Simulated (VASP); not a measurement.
# Mg: convergence, energy along a vibration (SMASS = -2)

Mg, atoms displaced along the mode, 2 atoms in the cell. R2SCAN, energy along a line of displacements; PAW potentials Mg (PBE set). VASP 6.6.1.

Wanted: harmonic frequency within 1 %.

Mode: longitudinal mode at X.

POSCAR:
```
Mg
1.0
    2.2442560000      2.2442560000      0.0000000000
   -2.2442560000      2.2442560000      0.0000000000
    0.0000000000      0.0000000000      4.4885120000
Mg
2
Direct
    0.0000000000      0.0000000000     -0.0089116393
    0.5000000000      0.5000000000      0.5089116393

    0.0000000000   0.0000000000   0.0100000000
    0.0000000000   0.0000000000  -0.0100000000
```

The series start from k mesh: 6 × 6 × 4; Cutoff (eV): 260; Step along the mode (Å): 0.02; Electronic threshold (eV): 1e-7; Smearing width (eV): 0.15; Precision and projection: Accurate, reciprocal space. Each series keeps the choices made before it, and each single choice may use up half of a tolerance.

## k mesh

| k mesh | Harmonic frequency (THz) |
|---|---|
| 3 × 3 × 2 | 8.163 |
| 4 × 4 × 3 | 7.522 |
| 5 × 5 × 4 | 5.932 |
| 6 × 6 × 4 | 7.321 |
| 8 × 8 × 5 | 7.698 |
| 9 × 9 × 7 (reference) | 7.678 |
| 12 × 12 × 9 | crashed |

VASP's message with 12 × 12 × 9: ERROR in subspace rotation PDSYEVX/ PZHEEVX: I2,IFAIL= 1 2.

## Cutoff (eV)

| Cutoff (eV) | Harmonic frequency (THz) | Time (s) |
|---|---|---|
| 140 | 8.061 | 25 |
| 170 | 7.677 | 33 |
| 200 | 7.718 | 29 |
| 230 | 7.712 | 30 |
| 260 (reference) | 7.698 | 55 |
| 300 | crashed | 59 |

## Electronic threshold (eV)

| Electronic threshold (eV) | Harmonic frequency (THz) | Time (s) |
|---|---|---|
| 0.001 | 7.173 | 24 |
| 0.0001 | crashed | 43 |
| 1e-5 | 7.677 | 36 |
| 1e-6 | 7.679 | 41 |
| 1e-7 | 7.677 | 33 |
| 1e-8 (reference) | 7.677 | 50 |

## Smearing width (eV)

| Smearing width (eV) | Harmonic frequency (THz) | Time (s) |
|---|---|---|
| 0.4 | crashed | 41 |
| 0.3 | 7.701 | 31 |
| 0.2 | 7.672 | 28 |
| 0.15 (reference) | 7.677 | 36 |
| 0.1 | crashed | 41 |

These runs use the 8 × 8 × 5 mesh, and narrower widths need denser meshes.

## Precision and projection

| Precision and projection | Harmonic frequency (THz) | Time (s) |
|---|---|---|
| Accurate, reciprocal space | 7.701 | 31 |
| Normal, reciprocal space | crashed | 48 |
| Normal, Auto | 7.964 | 22 |

## Question

The rows run from the loosest to the tightest (no order: precision and projection). For each series: choose the loosest value from which every tighter one stays within half of the tolerance; where there is no order, keep the first row unless others stay within half of the tolerance and take at least 30 % less time, and then take the fastest.

## Answer

- k mesh: 8 × 8 × 5
- Cutoff (eV): 170
- Electronic threshold (eV): 1e-5
- Smearing width (eV): 0.3
- Precision and projection: Accurate, reciprocal space

## All choices together

| Input | Harmonic frequency (THz) |
|---|---|
| defaults on a coarse mesh (naive) | 7.816 |
| chosen settings | 7.701 |
| reference settings throughout | 7.7 |

The tolerance is met.

The naive input against the chosen one: 3 × 3 × 2 k points instead of 8 × 8 × 5; PREC left to the program instead of Accurate; ENCUT left to the program instead of 170; EDIFF left to the program instead of 1e-5; LASPH left to the program instead of yes; ISMEAR left to the program instead of 1; SIGMA left to the program instead of 0.3.

## The input

INCAR:
```
METAGGA = R2SCAN ; LMIXTAU = T
PREC = Accurate ; ENCUT = 170
EDIFF = 1E-5 ; ALGO = Normal
LREAL = F ; LASPH = T
ISMEAR = 1 ; SIGMA = 0.3
ISYM = 0 ; LWAVE = F
LCHARG = F ; IBRION = 0
SMASS = -2 ; POTIM = 1
NSW = 9 ; NELMIN = 4
KPAR = 2
```

KPOINTS:
```
Automatic mesh
0
Gamma
  8 8 5
  0 0 0
```

Commands:
```
cat potpaw_PBE.64/Mg/POTCAR > POTCAR
mpirun -np 2 vasp_std > vasp.out
```

Limits: NELMIN = 4 forces that many electronic steps, so a loose EDIFF looks better here than it is.

The chosen input took VASP 6.6.1 31 s on 2 cores (Intel Xeon 6975P-C (Granite Rapids)), a shared host.
